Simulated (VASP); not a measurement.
# TiS (P6_3/mmc) in VASP: notebook

Runs on TiS. Level: PBE. Tasks: single point.

All numbers are computed with VASP 6.6.1; they aren't measurements. Logs are shortened: lines on timing, memory, paths and dates and some standing lists are left out, and cuts for length are marked.

**1. The crystal as given**

The structure is hexagonal, space group P6_3/mmc (No. 194). The conventional cell has a = 3.300 Å, b = 3.300 Å, c = 6.440 Å, α = 90.00°, β = 90.00°, γ = 120.00°. Around Ti (site symmetry -3m) lie 6 S at 2.49 Å. S (site symmetry -6m2) has 6 Ti at 2.49 Å as nearest neighbours.

**2. Single point, PBE, collinear spin, typed start**

File INCAR:

```
SYSTEM = TiS
PREC     = Accurate       ! precision mode
ENCUT    = 520            ! plane-wave cutoff, eV
EDIFF    = 1E-7           ! SCF threshold, eV
ISMEAR   = -1             ! smearing method
SIGMA    = 0.02           ! smearing width, eV
LREAL    = .False.        ! projectors in reciprocal space
LASPH    = .True.         ! aspherical terms in the spheres
NELM     = 150            ! most SCF steps
ALGO     = Fast           ! electronic algorithm
ISIF     = 2              ! what is computed and relaxed
LWAVE    = .False.        ! write WAVECAR
LCHARG   = .False.        ! write CHGCAR
ISPIN    = 2              ! spin polarisation
MAGMOM   = 1 1 0 0        ! initial moments
LORBIT   = 11             ! projections on sites
LMAXMIX  = 4              ! l up to which the mixer works
GGA      = PE             ! functional
NBANDS   = 30             ! bands
```

File KPOINTS:

```
regular mesh
0
Gamma
  7 7 3
  0 0 0
```

File POSCAR:

```
TiS
1.0
    3.2999983400      0.0000000000      0.0000000000
   -1.6499991700      2.8578824000      0.0000000000
    0.0000000000      0.0000000000      6.4400000000
Ti S
2 2
Direct
    0.0000000000      0.0000000000      0.0000000000
    0.0000000000      0.0000000000      0.5000000000
    0.3333333300      0.6666666700      0.2500000000
    0.6666666700      0.3333333300      0.7500000000
```

Potentials or basis: VASP PAW PBE potentials, release 64 (Ti_sv, S).

On the command line:

```bash
$ cat potpaw_PBE.64/Ti_sv/POTCAR potpaw_PBE.64/S/POTCAR > POTCAR
$ mpirun -np 1 vasp_std > vasp.out
```

OUTCAR:

```text
SYSTEM = TiS
   PREC = Accurate
   ENCUT = 520
   EDIFF = 1E-7
   ISMEAR = -1
   LREAL = .False.
   LASPH = .True.
   NELM = 150
   ISIF = 2
   ISPIN = 2
   LORBIT = 11
   GGA = PE

 ion  position               nearest neighbor table
   1  0.000  0.000  0.000-   3 2.49   4 2.49   4 2.49   3 2.49   4 2.49   3 2.49
   2  0.000  0.000  0.500-   3 2.49   4 2.49   4 2.49   3 2.49   4 2.49   3 2.49
   3  0.333  0.667  0.250-   1 2.49   2 2.49   1 2.49   2 2.49   1 2.49   2 2.49
   4  0.667  0.333  0.750-   1 2.49   2 2.49   1 2.49   2 2.49   1 2.49   2 2.49

  LATTYP: Found a hexagonal cell.
 ALAT       =     3.2999983400
 C/A-ratio  =     1.9515161332

  Lattice vectors:

 A1 = (   3.2999983400,   0.0000000000,   0.0000000000)
 A2 = (  -1.6499991700,   2.8578824000,   0.0000000000)
 A3 = (   0.0000000000,   0.0000000000,   6.4400000000)

Analysis of symmetry for initial positions (statically):
=====================================================================
 Subroutine PRICEL returns:
 Original cell was already a primitive cell.

 Routine SETGRP: Setting up the symmetry group for a
 hexagonal supercell.

 Subroutine GETGRP returns: Found 24 space group operations
 (whereof 12 operations were pure point group operations)
 out of a pool of 24 trial point group operations.

The static configuration has the point symmetry D_3d.
 The point group associated with its full space group is D_6h.

Analysis of symmetry for dynamics (positions and initial velocities):
=====================================================================
 Subroutine PRICEL returns:
 Original cell was already a primitive cell.

 Routine SETGRP: Setting up the symmetry group for a
 hexagonal supercell.

 Subroutine GETGRP returns: Found 24 space group operations
 (whereof 12 operations were pure point group operations)
 out of a pool of 24 trial point group operations.

The dynamic configuration has the point symmetry D_3d.
 The point group associated with its full space group is D_6h.

Analysis of structural, dynamic, and magnetic symmetry:
=====================================================================
 Subroutine PRICEL returns:
 Original cell was already a primitive cell.

 Routine SETGRP: Setting up the symmetry group for a
 hexagonal supercell.

 Subroutine GETGRP returns: Found 24 space group operations
 (whereof 12 operations were pure point group operations)
 out of a pool of 24 trial point group operations.

The overall configuration has the point symmetry D_3d.
 The point group associated with its full space group is D_6h.

 Subroutine INISYM returns: Found 24 space group operations
 (whereof 12 operations are pure point group operations),
 and found     1 'primitive' translations

----------------------------------------------------------------------------------------

                                     Primitive cell

  volume of cell :      60.7357

  direct lattice vectors                    reciprocal lattice vectors
     3.299998340  0.000000000  0.000000000     0.303030455  0.174954715  0.000000000
    -1.649999170  2.857882400  0.000000000     0.000000000  0.349909429  0.000000000
     0.000000000  0.000000000  6.440000000     0.000000000  0.000000000  0.155279503

  length of vectors
     3.299998340  3.299998344  6.440000000     0.349909430  0.349909429  0.155279503

  position of ions in fractional coordinates (direct lattice)
     0.000000000  0.000000000  0.000000000
     0.000000000  0.000000000  0.500000000
     0.333333330  0.666666670  0.250000000
     0.666666670  0.333333330  0.750000000

  ion indices of the primitive-cell ions
   primitive index   ion index
                 1           1
                 2           2
                 3           3
                 4           4

----------------------------------------------------------------------------------------

 KPOINTS: regular mesh

Automatic generation of k-mesh.
 Grid dimensions read from file:
 generate k-points for:    7    7    3

 Generating k-lattice:

  Cartesian coordinates                     Fractional coordinates (reciprocal lattice)
     0.043290065  0.024993531  0.000000000     0.142857143  0.000000000  0.000000000
     0.000000000  0.049987061  0.000000000     0.000000000  0.142857143  0.000000000
     0.000000000  0.000000000  0.051759834     0.000000000  0.000000000  0.333333333

  Length of vectors
     0.049987061  0.049987061  0.051759834

  Shift w.r.t. Gamma in fractional coordinates (k-lattice)
     0.000000000  0.000000000  0.000000000

 Subroutine IBZKPT returns following result:
 ===========================================

 Found     16 irreducible k-points:

 Following reciprocal coordinates:
            Coordinates               Weight
  0.000000  0.000000  0.000000      1.000000
  0.142857  0.000000  0.000000      6.000000
  0.285714  0.000000  0.000000      6.000000
  0.428571 -0.000000  0.000000      6.000000
  0.142857  0.142857  0.000000      6.000000
  0.285714  0.142857  0.000000     12.000000
[... 8 lines left out ...]
  0.428571  0.142857  0.333333     12.000000
  0.285714  0.285714  0.333333     12.000000
   k-points           NKPTS =     16   k-points in BZ     NKDIM =     16   number of bands    NBANDS=     30
   number of dos      NEDOS =    301   number of ions     NIONS =      4
   total plane-waves  NPLWV =  37632
   dimension x,y,z NGX =    28 NGY =   28 NGZ =   48
   dimension x,y,z NGXF=    56 NGYF=   56 NGZF=   96
   ions per type =               2   2
   NGX,Y,Z   is equivalent  to a cutoff of  14.11, 14.11, 12.39 a.u.
   NGXF,Y,Z  is equivalent  to a cutoff of  28.21, 28.21, 24.78 a.u.
 SYSTEM =  TiS
   PREC   = accura    normal or accurate (medium, high low for compatibility)
   ISTART =      0    job   : 0-new  1-cont  2-samecut
   ICHARG =      2    charge: 1-file 2-atom 10-const
   ISPIN  =      2    spin polarized calculation?
   LNONCOLLINEAR =      F non collinear calculations
   LSORBIT =      F    spin-orbit coupling
   LASPH  =      T    aspherical Exc in radial PAW
   ENCUT  =  520.0 eV  38.22 Ry    6.18 a.u.   6.14  6.14 11.97*2*pi/ulx,y,z
   NELM   =    150;   NELMIN=  2; NELMDL= -5     # of ELM steps
   EDIFF  = 0.1E-06   stopping-criterion for ELM
   LREAL  =      F    real-space projection
   EDIFFG = 0.1E-05   stopping-criterion for IOM
   NSW    =      0    number of steps for IOM
   IBRION =     -1    ionic relax: 0-MD 1-quasi-New 2-CG
   NFREE  =      0    steps in history (QN), initial steepest desc. (CG)
   ISIF   =      2    stress and relaxation
   ISYM   =      2    0-nonsym 1-usesym 2-fastsym
   POTIM  = 0.5000    time-step for ionic-motion
   TEBEG  =    0.0;   TEEND  =   0.0 temperature during run
   PSTRESS=    0.0 pullay stress
   NELECT =      36.0000    total number of electrons
   NUPDOWN=      -1.0000    fix difference up-down
   EMIN   =  10.00;   EMAX   =-10.00  energy-range for DOS
   EFERMI =   0.00;   METHOD = LEGACY
   ISMEAR =    -1;   SIGMA  =   0.02  broadening in eV -4-tet -1-fermi 0-gaus
   EFERMI_NEDOS =   21; number of points for ismear=-14 and -15
   IALGO  =     68    algorithm
   IMIX   =      4    mixing-type and parameters
     AMIX     =   0.40;   BMIX     =  1.00
     AMIX_MAG =   1.60;   BMIX_MAG =  1.00
  volume/ion in A,a.u.               =      15.18       102.47
  Fermi-wavevector in a.u.,A,eV,Ry     =   1.375185  2.598722 25.730424  1.891133
  Thomas-Fermi vector in A             =   2.500543
   LORBIT       =     11    0 simple, 1 ext, 2 COOP (PROOUT), +10 PAW based schemes
   GGA     = PE    functional components
   LHFCALC =     F    Hartree Fock is set to
   AEXX    =    0.0000 exact exchange contribution
   IVDW    =     0    specifies the selected vdW correction
   LEPSILON=     F    determine dielectric tensor
   LRPA    =     F    only Hartree local field effects (RPA)
 spin polarized calculation
 RMM-DIIS sequential band-by-band and
  energy-cutoff  :      520.00
  volume of cell :       60.74
 maximum number of plane-waves:      1648
 NGX is ok and might be reduce to    28
   NGX = 13   NGY = 13   NGZ = 23

 number of electron      36.0000002 magnetization       0.0003751

 Free energy of the ion-electron system (eV)
  ---------------------------------------------------
  ext. energy  EPLUGINS =         0.00000000
  ---------------------------------------------------
  free energy    TOTEN  =       -29.64963138 eV

  energy without entropy =      -29.64484676  energy(sigma->0) =      -29.64723907

 E-fermi :   9.7957     XC(G=0): -11.6079

 val. band max:        9.7770056330   @ k =   0.1429   0.0000   0.3333
 cond. band min:       9.8030495985   @ k =   0.1429   0.1429   0.0000
 fundamental gap:      0.0260439655
 Fermi energy:         9.7957258028

 spin component 1

 k-point     1 :       0.0000    0.0000    0.0000
  band No.  band energies     occupation
      1     -47.5413      1.00000
      2     -47.5274      1.00000
      3     -23.9658      1.00000
      4     -23.7833      1.00000
      5     -23.7455      1.00000
      6     -23.7455      1.00000
[... 517 lines left out ...]
     29      16.3593      0.00000
     30      17.7758      0.00000
 Fermi energy:         9.7957258028

 spin component 2

 k-point     1 :       0.0000    0.0000    0.0000
  band No.  band energies     occupation
      1     -47.5411      1.00000
      2     -47.5272      1.00000
      3     -23.9657      1.00000
      4     -23.7832      1.00000
      5     -23.7452      1.00000
      6     -23.7452      1.00000
[... 517 lines left out ...]
     29      16.3594      0.00000
     30      17.8055      0.00000

------------------------ aborting loop because EDIFF is reached ----------------------------------------

  FORCE on cell =-STRESS in cart. coord.  units (eV):
  Direction    XX          YY          ZZ          XY          YZ          ZX
  --------------------------------------------------------------------------------------
  -------------------------------------------------------------------------------------
  Total       -1.2071593     -1.2071593     -0.5116574      0.0000000      0.0000000     -0.0000000
  in kB      -31.8442655    -31.8442656    -13.4972682      0.0000000      0.0000000     -0.0000000
  external PRESSURE =     -25.7285997 kB  Pullay stress =       0.0000000 kB

 VOLUME and BASIS-vectors are now :
 -----------------------------------------------------------------------------
  energy-cutoff  :      520.00
  volume of cell :       60.74
      direct lattice vectors                 reciprocal lattice vectors
     3.299998340  0.000000000  0.000000000     0.303030455  0.174954715  0.000000000
    -1.649999170  2.857882400  0.000000000     0.000000000  0.349909429  0.000000000
     0.000000000  0.000000000  6.440000000     0.000000000  0.000000000  0.155279503

 POSITION                                       TOTAL-FORCE (eV/Angst)
 -----------------------------------------------------------------------------------
      0.00000      0.00000      0.00000         0.000000      0.000000     -0.000000
      0.00000      0.00000      3.22000         0.000000      0.000000     -0.000000
     -0.00000      1.90525      1.61000         0.000000      0.000000      0.000000
      1.65000      0.95263      4.83000        -0.000000     -0.000000     -0.000000
 -----------------------------------------------------------------------------------
    total drift:                               -0.000000      0.000000      0.000000

  FREE ENERGIE OF THE ION-ELECTRON SYSTEM (eV)
  ---------------------------------------------------
  free  energy   TOTEN  =       -29.6496313777 eV

  energy  without entropy=      -29.6448467629  energy(sigma->0) =      -29.64723907

 total charge

# of ion       s       p       d       tot
------------------------------------------
    1        2.145   6.124   2.000  10.270
    2        2.145   6.124   2.000  10.270
    3        1.314   2.443   0.000   3.756
    4        1.314   2.443   0.000   3.756
--------------------------------------------------
tot          6.918  17.133   4.000  28.052

 magnetization (x)

# of ion       s       p       d       tot
------------------------------------------
    1        0.000   0.000   0.000   0.000
    2        0.000   0.000   0.000   0.000
    3       -0.000  -0.000   0.000  -0.000
    4       -0.000  -0.000   0.000  -0.000
--------------------------------------------------
tot          0.000  -0.000   0.000   0.000
```

Wall time 3 min (1 thread of AMD EPYC 7R13 (Zen 3), shared host); peak memory 0.2 GiB.

Results:

```yaml
Free_energy: -29.6496 eV
Pressure: -2.6 GPa
Band_gap_on_the_k_mesh: none (metal or under the smearing width)
Net_moment: 0.00 μB per cell
Valence_electrons_inside_the_program's_atomic_spheres: Ti 10.27; S 3.76
```

**3. Single point, PBE, collinear spin, typed start**

File INCAR:

```
SYSTEM = TiS
  PREC = Accurate
  ENCUT = 520
  EDIFF = 1E-6
  ISMEAR = -1
  SIGMA = 0.02
  LREAL = .FALSE.
  LASPH = .TRUE.
  NELM = 150
  ALGO = Normal
  ISIF = 2
  LWAVE = .FALSE.
  LCHARG = .FALSE.
  ISPIN = 2
  MAGMOM = 0.375 0.375 0 0
  LORBIT = 11
  NUPDOWN = 0.75
  LMAXMIX = 4
  GGA = PE
  NBANDS = 30
```

File KPOINTS:

```
Automatic mesh
0
G
  7 7 3
  0 0 0
```

POSCAR is that of step 2.

Potentials or basis: VASP PAW PBE potentials, release 64 (Ti_sv, S).

On the command line:

```bash
$ cat potpaw_PBE.64/Ti_sv/POTCAR potpaw_PBE.64/S/POTCAR > POTCAR
$ mpirun -np 1 vasp_std > vasp.out
```

It took 68 s on 1 thread of AMD EPYC 7R13 (Zen 3), shared host; peak memory 0.2 GiB.

It converged, with:

```
Free energy                                           : -29.5820 eV
Pressure                                              : -1.9 GPa
Net moment                                            : 0.75 μB per cell
Site moments                                          : Ti +0.30; S -0.01 μB
Valence electrons inside the program's atomic spheres : Ti 10.27; S 3.76
```

Stress tensor (GPa, compression positive):
```
-1.71  0.00  0.00
 0.00 -1.71  0.00
 0.00  0.00 -2.34
```

Caveat: the total moment is fixed, so each spin has its own Fermi level.

**4. Single point, PBE, collinear spin, typed start**

File INCAR:

```
SYSTEM = TiS
PREC     = Accurate       ! precision mode
ENCUT    = 520            ! plane-wave cutoff, eV
EDIFF    = 1E-7           ! SCF threshold, eV
ISMEAR   = -1             ! smearing method
SIGMA    = 0.02           ! smearing width, eV
LREAL    = .FALSE.        ! projectors in reciprocal space
LASPH    = .TRUE.         ! aspherical terms in the spheres
NELM     = 150            ! most SCF steps
ALGO     = Normal         ! electronic algorithm
ISIF     = 2              ! what is computed and relaxed
LWAVE    = .FALSE.        ! write WAVECAR
LCHARG   = .FALSE.        ! write CHGCAR
ISPIN    = 2              ! spin polarisation
MAGMOM   = 0.525 0.525 0 0 ! initial moments
LORBIT   = 11             ! projections on sites
NUPDOWN  = 1.05           ! fixed moment
LMAXMIX  = 4              ! l up to which the mixer works
GGA      = PE             ! functional
NBANDS   = 30             ! bands
```

KPOINTS is that of step 3.

POSCAR is that of step 3.

On the command line:

```bash
$ cat potpaw_PBE.64/Ti_sv/POTCAR potpaw_PBE.64/S/POTCAR > POTCAR
$ mpirun -np 1 vasp_std > vasp.out
```

Wall time 68 s (1 thread of AMD EPYC 7R13 (Zen 3), shared host); peak memory 0.2 GiB.

It converged, with:

| Property | Result |
| --- | --- |
| Free energy | -29.5191 eV |
| Pressure | -1.3 GPa |
| Net moment | 1.05 μB per cell |
| Site moments | Ti +0.41; S -0.02 μB |
| Valence electrons inside the program's atomic spheres | Ti 10.27; S 3.76 |

Stress tensor (GPa, compression positive):
```
-0.54  0.00  0.00
 0.00 -0.54  0.00
 0.00  0.00 -2.89
```

Caveat: the total moment is fixed, so each spin has its own Fermi level.

**5. The runs side by side**

| fixed moment (μB) | pressure (GPa) | moment (μB) |
| --- | --- | --- |
| - | -2.6 | 0.00 |
| 0.75 | -1.9 | 0.75 |
| 1.05 | -1.3 | 1.05 |

Alike in all rows: task single point; level PBE; potentials or basis VASP PAW PBE potentials, release 64 (Ti_sv, S); spin collinear, typed start; cell as given; k mesh 7 × 7 × 3; cutoff (eV) 520; smearing fermi-dirac 0.02 eV.

Caveats: the total moment is fixed, so each spin has its own Fermi level (some runs).

Total energies depend on the potentials used, so only differences within one code and one set of settings carry meaning.
